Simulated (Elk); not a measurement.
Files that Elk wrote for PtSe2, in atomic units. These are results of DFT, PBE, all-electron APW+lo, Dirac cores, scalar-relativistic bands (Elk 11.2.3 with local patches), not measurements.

```
CELL_PARAMETERS angstrom
3.71731 0.00000 0.00000
-1.85865 3.21928 0.00000
0.00000 0.00000 5.82007
ATOMIC_POSITIONS crystal
Pt 0.00000 0.00000 0.00000
Se 0.66667 0.33333 0.77461
Se 0.33333 0.66667 0.22539
```

Structure from Materials Project entry mp-1115 (possibly hypothetical), not relaxed further.

Numerical set-up: a Γ-centred 9×9×5 k mesh, Fermi–Dirac smearing of 0.0272 eV, R·Kmax = 8 on the mean sphere radius, lmax = 10, no spin polarisation; no run of a second program bears this one out, and levels, gaps and moments can depend on Elk's basis and start.

EFG.OUT

```
(electric field gradient tensor is in Cartesian coordinates)
Species :    1 (Pt), atom :    1
 EFG tensor :
  0.4372954892      0.2269404067E-12  0.2630166677E-14
  0.2269404067E-12  0.4372954892      0.1810167047E-12
  0.2630166677E-14  0.1810167047E-12 -0.8745909785    
 trace :   0.7882583475E-14
 eigenvalues :
 -0.8745909785      0.4372954892      0.4372954892    
Species :    2 (Se), atom :    1
 EFG tensor :
 -0.4106446595     -0.2187692240E-12  0.7617994801E-13
 -0.2187692240E-12 -0.4106446595     -0.3287312505E-12
  0.7617994801E-13 -0.3287312505E-12  0.8212893190    
 trace :  -0.6106226635E-14
 eigenvalues :
 -0.4106446595     -0.4106446595      0.8212893190    
Species :    2 (Se), atom :    2
 EFG tensor :
 -0.4106446595     -0.2187183443E-12  0.7613533312E-13
 -0.2187183443E-12 -0.4106446595     -0.3287715378E-12
  0.7613533312E-13 -0.3287715378E-12  0.8212893190    
 trace :   0.2664535259E-14
 eigenvalues :
 -0.4106446595     -0.4106446595      0.8212893190
```

LINENGY.OUT

```
Species : 1 (Pt), atom : 1
 APW functions :
  l = 0, energy derivative = 0 :   0.1500000000    
  l = 1, energy derivative = 0 :   0.1500000000    
  l = 2, energy derivative = 0 :   0.1500000000    
  l = 3, energy derivative = 0 :   0.1500000000    
  l = 4, energy derivative = 0 :   0.1500000000    
  l = 5, energy derivative = 0 :   0.1500000000    
  l = 6, energy derivative = 0 :   0.1500000000    
  l = 7, energy derivative = 0 :   0.1500000000    
  l = 8, energy derivative = 0 :   0.1500000000    
  l = 9, energy derivative = 0 :   0.1500000000    
  l = 10, energy derivative = 0 :   0.1500000000    
 local-orbital functions :
  l.o. = 1, l = 0, energy derivative = 0 :   0.1500000000    
  l.o. = 1, l = 0, energy derivative = 1 :   0.1500000000    
  l.o. = 2, l = 1, energy derivative = 0 :   0.1500000000    
  l.o. = 2, l = 1, energy derivative = 1 :   0.1500000000    
  l.o. = 3, l = 2, energy derivative = 0 :   0.1500000000    
  l.o. = 3, l = 2, energy derivative = 1 :   0.1500000000    
  l.o. = 4, l = 3, energy derivative = 0 :   0.1500000000    
  l.o. = 4, l = 3, energy derivative = 1 :   0.1500000000    
  l.o. = 5, l = 3, energy derivative = 0 :   0.1500000000    
  l.o. = 5, l = 3, energy derivative = 0 :   -2.249927943    
  l.o. = 6, l = 1, energy derivative = 0 :   0.1500000000    
  l.o. = 6, l = 1, energy derivative = 0 :   -1.720603029    
  l.o. = 7, l = 2, energy derivative = 0 :   0.1500000000    
  l.o. = 7, l = 2, energy derivative = 0 :   0.2061475169    
  l.o. = 8, l = 3, energy derivative = 0 :   0.1500000000    
  l.o. = 8, l = 3, energy derivative = 1 :   0.1500000000    
  l.o. = 8, l = 3, energy derivative = 2 :   0.1500000000    
Species : 2 (Se), atom : 1
 APW functions :
  l = 0, energy derivative = 0 :   0.1500000000    
  l = 1, energy derivative = 0 :   0.1500000000    
  l = 2, energy derivative = 0 :   0.1500000000    
  l = 3, energy derivative = 0 :   0.1500000000    
  l = 4, energy derivative = 0 :   0.1500000000    
  l = 5, energy derivative = 0 :   0.1500000000    
  l = 6, energy derivative = 0 :   0.1500000000    
  l = 7, energy derivative = 0 :   0.1500000000    
  l = 8, energy derivative = 0 :   0.1500000000    
  l = 9, energy derivative = 0 :   0.1500000000    
  l = 10, energy derivative = 0 :   0.1500000000    
 local-orbital functions :
  l.o. = 1, l = 0, energy derivative = 0 :   0.1500000000    
  l.o. = 1, l = 0, energy derivative = 1 :   0.1500000000    
  l.o. = 2, l = 1, energy derivative = 0 :   0.1500000000    
  l.o. = 2, l = 1, energy derivative = 1 :   0.1500000000    
  l.o. = 3, l = 2, energy derivative = 0 :   0.1500000000    
  l.o. = 3, l = 2, energy derivative = 1 :   0.1500000000    
  l.o. = 4, l = 2, energy derivative = 0 :   0.1500000000    
  l.o. = 4, l = 2, energy derivative = 0 :   -1.527294167    
  l.o. = 5, l = 0, energy derivative = 0 :   0.1500000000    
  l.o. = 5, l = 0, energy derivative = 0 :   0.1602740212    
  l.o. = 6, l = 2, energy derivative = 0 :   0.1500000000    
  l.o. = 6, l = 2, energy derivative = 1 :   0.1500000000    
  l.o. = 6, l = 2, energy derivative = 2 :   0.1500000000    
Species : 2 (Se), atom : 2
 APW functions :
  l = 0, energy derivative = 0 :   0.1500000000    
  l = 1, energy derivative = 0 :   0.1500000000    
  l = 2, energy derivative = 0 :   0.1500000000    
  l = 3, energy derivative = 0 :   0.1500000000    
  l = 4, energy derivative = 0 :   0.1500000000    
  l = 5, energy derivative = 0 :   0.1500000000    
  l = 6, energy derivative = 0 :   0.1500000000    
  l = 7, energy derivative = 0 :   0.1500000000    
  l = 8, energy derivative = 0 :   0.1500000000    
  l = 9, energy derivative = 0 :   0.1500000000    
  l = 10, energy derivative = 0 :   0.1500000000    
 local-orbital functions :
  l.o. = 1, l = 0, energy derivative = 0 :   0.1500000000    
  l.o. = 1, l = 0, energy derivative = 1 :   0.1500000000    
  l.o. = 2, l = 1, energy derivative = 0 :   0.1500000000    
  l.o. = 2, l = 1, energy derivative = 1 :   0.1500000000    
  l.o. = 3, l = 2, energy derivative = 0 :   0.1500000000    
  l.o. = 3, l = 2, energy derivative = 1 :   0.1500000000    
  l.o. = 4, l = 2, energy derivative = 0 :   0.1500000000    
  l.o. = 4, l = 2, energy derivative = 0 :   -1.527294167    
  l.o. = 5, l = 0, energy derivative = 0 :   0.1500000000    
  l.o. = 5, l = 0, energy derivative = 0 :   0.1602740212    
  l.o. = 6, l = 2, energy derivative = 0 :   0.1500000000    
  l.o. = 6, l = 2, energy derivative = 1 :   0.1500000000    
  l.o. = 6, l = 2, energy derivative = 2 :   0.1500000000
```

EVALCORE.OUT

```
Species :    1 (Pt), atom :    1
 n =  1, l =  0, k =  1 :   -2877.737733    
 n =  2, l =  0, k =  1 :   -504.8976807    
 n =  2, l =  1, k =  1 :   -483.8289586    
 n =  2, l =  1, k =  2 :   -420.2790632    
 n =  3, l =  0, k =  1 :   -118.3497382    
 n =  3, l =  1, k =  1 :   -108.9099824    
 n =  3, l =  1, k =  2 :   -94.93872077    
 n =  3, l =  2, k =  2 :   -79.25414739    
 n =  3, l =  2, k =  3 :   -76.24332472    
 n =  4, l =  0, k =  1 :   -25.18249949    
 n =  4, l =  1, k =  1 :   -21.17955430    
 n =  4, l =  1, k =  2 :   -17.85213436    
 n =  4, l =  2, k =  2 :   -11.30490572    
 n =  4, l =  2, k =  3 :   -10.68615697    
 n =  5, l =  0, k =  1 :   -3.407360240    
Species :    2 (Se), atom :    1
 n =  1, l =  0, k =  1 :   -458.9817545    
 n =  2, l =  0, k =  1 :   -58.61267261    
 n =  2, l =  1, k =  1 :   -52.53666471    
 n =  2, l =  1, k =  2 :   -51.00194537    
 n =  3, l =  0, k =  1 :   -7.419247828    
 n =  3, l =  1, k =  1 :   -5.341595052    
 n =  3, l =  1, k =  2 :   -5.125820645    
Species :    2 (Se), atom :    2
 n =  1, l =  0, k =  1 :   -458.9817545    
 n =  2, l =  0, k =  1 :   -58.61267261    
 n =  2, l =  1, k =  1 :   -52.53666471    
 n =  2, l =  1, k =  2 :   -51.00194537    
 n =  3, l =  0, k =  1 :   -7.419247828    
 n =  3, l =  1, k =  1 :   -5.341595052    
 n =  3, l =  1, k =  2 :   -5.125820645
```

Task: Convert the first atom's largest eigenvalue in EFG.OUT to Vzz in SI units.

Result: Elk prints second derivatives of an electron's potential energy, so Vzz = −(-0.8746) × 9.7174×10²¹ V/m² = 8.50×10²¹ V/m².

Task: The reference level, the valence-band top, lies at 0.23446 Ha. How far below it, in eV, is the 4p3/2 level of the first atom?

Result: 492.16 eV.

The Elk run behind this (3 atoms in its input) took 3.6 min of wall time on one thread of Arm Neoverse V1. Launch command: `OMP_NUM_THREADS=1 elk`. The host was shared, so the time is rough.
